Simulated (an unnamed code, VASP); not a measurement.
## ZrO2: VASP beside the unnamed code

The input INCAR:

```
SYSTEM = ZrO2
ALGO = Normal
EDIFF = 1E-6
ENCUT = 520
GGA = PE
ISIF = 2
ISMEAR = 0
LASPH = .True.
LCHARG = .False.
LREAL = .False.
LWAVE = .False.
NBANDS = 19
NELM = 100
PREC = Accurate
SIGMA = 0.05
```

File KPOINTS:

```
k-points
0
Gamma
  8 8 8
  0 0 0
```

Contents of POSCAR:

```
ZrO2
1.0
    0.0000000000      2.6004147233      2.7725621780
    2.6004147233      0.0000000000      2.7725621780
    2.6004147233      2.6004147233      0.0000000000
Zr O
1 2
Direct
    0.0000000000      0.0000000000      0.0000000000
    0.2500000000      0.2500000000      0.2500000000
    0.7500000000      0.7500000000      0.7500000000
```

Input for the unnamed code:

```yaml
crystal:
  lattice:
    - [0.0, 2.6004147233, 2.772562178]
    - [2.6004147233, 0.0, 2.772562178]
    - [2.6004147233, 2.6004147233, 0.0]
  atoms:
    - { symbol: Zr, position: [0.0, 0.0, 0.0] }
    - { symbol: O, position: [0.25, 0.25, 0.25] }
    - { symbol: O, position: [0.75, 0.75, 0.75] }
basis:
  ecutwfc: 520.0
kpoints:
  mp_grid: { grid: [8, 8, 8] }
hamiltonian:
  xc: pbe
scf:
  occupations: { method: gaussian, width: 0.05 }
output:
  forces: true
  stress: true
  eigenvalues: true
```

Alike in both runs: task single point; functional PBE; k mesh 8 × 8 × 8; occupations gaussian, width 0.05 eV; no spin polarisation.

|  | VASP | unnamed code |
| --- | --- | --- |
| version | VASP 6.6.1 | unnamed code |
| potentials or method | VASP PAW PBE potentials, release 64 (Zr_sv, O) | scalar-relativistic, plane waves, PAW |
| plane-wave cutoff (eV) | 520 | 520 |
| valence electrons in the cell | 24 | 24 |

The unnamed code gave:

- gap on the k mesh at the Fermi level (eV): 2.43
- least direct gap on the mesh (eV): 2.89
- pressure (GPa): -20.9
- largest component of the traceless stress (GPa): 15.97

Which values does VASP return?

gap on the k mesh at the Fermi level (eV): 2.43; least direct gap on the mesh (eV): 2.88; pressure (GPa): -20.7; largest component of the traceless stress (GPa): 15.95.

Caveats: so large a pressure means that the cell lies far from this level's equilibrium, or that cutoff or potentials fall short (VASP). A k mesh can miss the band edges.

How long it took:

|  | VASP | unnamed code |
| --- | --- | --- |
| wall time | not given | 2 s |
| run on | 1 core | 1 thread |
| processor | Intel Xeon Platinum 8488C (Sapphire Rapids) | Arm Neoverse V2 |
| launch command | `mpirun -np 1 vasp_std > vasp.out` | `dft run input.yaml --threads 1 --pin off --max-ram 2048MiB --backend cpu --events-out ev --progress --plain --runs-dir out` |

Each time is that of a single run on a host shared with other jobs, which can slow it. A time includes anything else that the run computed. The unnamed code was a development build.
